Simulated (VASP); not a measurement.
Write the native input for VASP 6.6.1 that does the following.

| Property | Result |
| --- | --- |
| Task | relaxation of cell and atoms |
| Functional | LDA |
| Potentials or basis | VASP PAW LDA potentials, release 64 (Ru_pv, Nb_sv) |
| Cutoff | 600 eV |
| k mesh | 9 × 9 × 8 |
| Occupations | fermi-dirac, width 0.05 eV |
| Spin | no spin polarisation |
| Target pressure | 5 GPa |
| Further INCAR settings | ALGO = Normal; EDIFF = 1e-06; IBRION = 2; EDIFFG = -0.02; NSW = 60; ISIF = 3 |
| Target pressure | 5 GPa |

The structure of NbRu lies in POSCAR:

```
NbRu
1.0
    3.0000000000      0.0000000000      0.0000000000
    0.0000000000      3.0000000000      0.0000000000
    0.0000000000      0.0000000000      3.3800000000
Ru Nb
1 1
Direct
    0.5000000000      0.5000000000      0.5000000000
    0.0000000000      0.0000000000      0.0000000000
```

These files were run (other wordings do the same):

INCAR

```
SYSTEM = NbRu
PREC = Accurate
ENCUT = 600
EDIFF = 1E-6
ISMEAR = -1
SIGMA = 0.05
LREAL = .False.
LASPH = .True.
NELM = 80
ALGO = Normal
ISIF = 3
LWAVE = .False.
LCHARG = .False.
GGA = CA
IBRION = 2
NSW = 60
EDIFFG = -0.02
PSTRESS = 50
```

KPOINTS

```
Automatic mesh
0
Gamma
  9 9 8
  0 0 0
```

Potentials or basis: VASP PAW LDA potentials, release 64 (Ru_pv, Nb_sv).

Command:

```bash
$ cat potpaw_LDA.64/Ru_pv/POTCAR potpaw_LDA.64/Nb_sv/POTCAR > POTCAR
$ mpirun -np 1 vasp_std > vasp.out
```

It gave:

```json
{
  "Relaxed volume": "14.93 Å³/atom",
  "Relaxed cell": "a = 2.998 Å, b = 2.998 Å, c = 3.323 Å, α = 90.00°, β = 90.00°, γ = 90.00°",
  "Space group after relaxing (to 0.05 Å)": "P4/mmm (No. 123)",
  "Energy change on relaxing (the enthalpy is what falls)": "+3.4 meV/atom",
  "Ionic steps": "8",
  "Pressure after relaxing": "5.1 GPa",
  "Band gap on the k mesh": "none (metal or under the smearing width)"
}
```

Caveat: the cell is relaxed towards a set pressure, so the enthalpy falls and the energy may rise.

It took 4.8 min on 1 thread of Intel(R) Xeon(R) Platinum 8375C CPU @ 2.90GHz (Ice Lake), with other jobs on the host, peak memory 0.17 GiB.
